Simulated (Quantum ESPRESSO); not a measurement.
A run of Quantum ESPRESSO 7.5 is set up as follows.

Contents of pw.in:

```
&CONTROL
  calculation = 'scf'
  prefix = 'pwscf'
  outdir = './tmp'
  pseudo_dir = './pseudo'
  tprnfor = .true.
  tstress = .true.
  disk_io = 'low'
/
&SYSTEM
  ibrav = 0
  celldm(1) = 8
  nat = 6
  ntyp = 2
  ecutwfc = 45
  ecutrho = 360
  nbnd = 36
  occupations = 'smearing'
  smearing = 'fd'
  degauss = 0.00367493
/
&ELECTRONS
  conv_thr = 1.2d-09
  electron_maxstep = 120
  mixing_beta = 0.5
/
ATOMIC_SPECIES
Ge    72.6300 ge_lda_v1.4.uspp.F.UPF
S     32.0600 s_lda_v1.4.uspp.F.UPF
CELL_PARAMETERS alat
  0.8237669437921   0.0000000000000   0.0000000000000
  0.0000000000000   0.8237669437921   0.0000000000000
  0.0000000000000   0.0000000000000   2.6882360898016
ATOMIC_POSITIONS crystal
Ge     0.5000000000    0.5000000000    0.0000000000
Ge     0.0000000000    0.0000000000    0.5000000000
S      0.5000000000    0.0000000000    0.1234563400
S      0.5000000000    0.0000000000    0.6234563400
S      0.0000000000    0.5000000000    0.3765436600
S      0.0000000000    0.5000000000    0.8765436600
K_POINTS automatic
8 8 3 0 0 0
```

bands.in

```
&CONTROL
  calculation = 'bands'
  prefix = 'pwscf'
  outdir = './tmp'
  pseudo_dir = './pseudo'
  disk_io = 'low'
  verbosity = 'high'
/
&SYSTEM
  ibrav = 0
  celldm(1) = 8
  nat = 6
  ntyp = 2
  ecutwfc = 45
  ecutrho = 360
  nbnd = 36
  occupations = 'smearing'
  smearing = 'fd'
  degauss = 0.00367493
/
&ELECTRONS
  conv_thr = 1d-08
  electron_maxstep = 120
  mixing_beta = 0.5
  diago_full_acc = .true.
  startingwfc = 'random'
/
ATOMIC_SPECIES
Ge    72.6300 ge_lda_v1.4.uspp.F.UPF
S     32.0600 s_lda_v1.4.uspp.F.UPF
CELL_PARAMETERS alat
  0.8237669437921   0.0000000000000   0.0000000000000
  0.0000000000000   0.8237669437921   0.0000000000000
  0.0000000000000   0.0000000000000   2.6882360898016
ATOMIC_POSITIONS crystal
Ge     0.5000000000    0.5000000000    0.0000000000
Ge     0.0000000000    0.0000000000    0.5000000000
S      0.5000000000    0.0000000000    0.1234563400
S      0.5000000000    0.0000000000    0.6234563400
S      0.0000000000    0.5000000000    0.3765436600
S      0.0000000000    0.5000000000    0.8765436600
K_POINTS crystal
60
 0.0000000000  0.0000000000  0.0000000000 1
 0.0000000000  0.0714285714  0.0000000000 1
 0.0000000000  0.1428571429  0.0000000000 1
 0.0000000000  0.2142857143  0.0000000000 1
 0.0000000000  0.2857142857  0.0000000000 1
 0.0000000000  0.3571428571  0.0000000000 1
 0.0000000000  0.4285714286  0.0000000000 1
 0.0000000000  0.5000000000  0.0000000000 1
 0.0714285714  0.5000000000  0.0000000000 1
 0.1428571429  0.5000000000  0.0000000000 1
 0.2142857143  0.5000000000  0.0000000000 1
 0.2857142857  0.5000000000  0.0000000000 1
 0.3571428571  0.5000000000  0.0000000000 1
 0.4285714286  0.5000000000  0.0000000000 1
 0.5000000000  0.5000000000  0.0000000000 1
 0.4500000000  0.4500000000  0.0000000000 1
 0.4000000000  0.4000000000  0.0000000000 1
 0.3500000000  0.3500000000  0.0000000000 1
 0.3000000000  0.3000000000  0.0000000000 1
 0.2500000000  0.2500000000  0.0000000000 1
 0.2000000000  0.2000000000  0.0000000000 1
 0.1500000000  0.1500000000  0.0000000000 1
 0.1000000000  0.1000000000  0.0000000000 1
 0.0500000000  0.0500000000  0.0000000000 1
 0.0000000000  0.0000000000  0.0000000000 1
 0.0000000000  0.0000000000  0.2500000000 1
 0.0000000000  0.0000000000  0.5000000000 1
 0.0000000000  0.0714285714  0.5000000000 1
 0.0000000000  0.1428571429  0.5000000000 1
 0.0000000000  0.2142857143  0.5000000000 1
 0.0000000000  0.2857142857  0.5000000000 1
 0.0000000000  0.3571428571  0.5000000000 1
 0.0000000000  0.4285714286  0.5000000000 1
 0.0000000000  0.5000000000  0.5000000000 1
 0.0625000000  0.5000000000  0.5000000000 1
 0.1250000000  0.5000000000  0.5000000000 1
 0.1875000000  0.5000000000  0.5000000000 1
 0.2500000000  0.5000000000  0.5000000000 1
 0.3125000000  0.5000000000  0.5000000000 1
 0.3750000000  0.5000000000  0.5000000000 1
 0.4375000000  0.5000000000  0.5000000000 1
 0.5000000000  0.5000000000  0.5000000000 1
 0.4583333333  0.4583333333  0.5000000000 1
 0.4166666667  0.4166666667  0.5000000000 1
 0.3750000000  0.3750000000  0.5000000000 1
 0.3333333333  0.3333333333  0.5000000000 1
 0.2916666667  0.2916666667  0.5000000000 1
 0.2500000000  0.2500000000  0.5000000000 1
 0.2083333333  0.2083333333  0.5000000000 1
 0.1666666667  0.1666666667  0.5000000000 1
 0.1250000000  0.1250000000  0.5000000000 1
 0.0833333333  0.0833333333  0.5000000000 1
 0.0416666667  0.0416666667  0.5000000000 1
 0.0000000000  0.0000000000  0.5000000000 1
 0.0000000000  0.5000000000  0.0000000000 1
 0.0000000000  0.5000000000  0.2500000000 1
 0.0000000000  0.5000000000  0.5000000000 1
 0.5000000000  0.5000000000  0.0000000000 1
 0.5000000000  0.5000000000  0.2500000000 1
 0.5000000000  0.5000000000  0.5000000000 1
```

Potentials or basis: GBRV 1.5 LDA.

The run is started by

```bash
$ OMP_NUM_THREADS=1 mpirun -n 2 pw.x -nk 2 -in pw.in > pw.out
$ OMP_NUM_THREADS=1 mpirun -n 2 pw.x -nk 2 -in bands.in > bands.out
```

Question: Estimate the band gap on the k mesh.

Answer: 0.91 eV, indirect (least direct gap 1.16 eV).

Question: Estimate the largest force.

Answer: 0.045 eV/Å.

Stress tensor (GPa, compression positive):
```
-2.29  0.00  0.00
 0.00 -2.29  0.00
 0.00  0.00 -1.36
```

The LDA band structure behind this (6 atoms in its input) needed 3.2 min of wall time on 2 MPI ranks of Intel Xeon Platinum 8259CL (Skylake/Cascade Lake). The host was shared with other jobs.
